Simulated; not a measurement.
Method: DFT PBEsol, scalar-relativistic, plane waves, PAW.

Plane waves to 420 eV, a k mesh through Γ of 9×9×9 on the computed 4-atom cell and Gaussian smearing (0.02 eV); no spin polarisation.

```
CELL_PARAMETERS angstrom
1.78370 1.02679 6.44579
-1.79348 0.99021 6.45439
-0.03657 -2.10834 6.46476
ATOMIC_POSITIONS crystal
Ca 0.78568 0.77468 0.74662
Ca 0.21432 0.22532 0.25338
N 0.50000 0.50000 0.50000
Cl 0.00000 0.00000 0.00000
```

Is this geometry at equilibrium? Which atom feels the largest force?

It isn't. Atom 1 (Ca) feels (-0.13, -0.35, 0.45) eV/Å, 0.578 eV/Å in size, and symmetry-related atoms feel the same size.

Give all forces and the stress.

```csv
atom,Fx,Fy,Fz
Ca1,-0.128,-0.345,0.446
Ca2,0.128,0.345,-0.446
N3,0.000,0.000,0.000
Cl4,0.000,0.000,0.000
```
Stress (GPa, compression positive):
```
 1.47 -1.14  0.45
-1.14  1.52  1.50
 0.45  1.50  0.92
```

Timing: the PBEsol single point behind this (4 atoms in its input) took 54 s (wall time) on one thread (processor not recorded). The program was a development build.
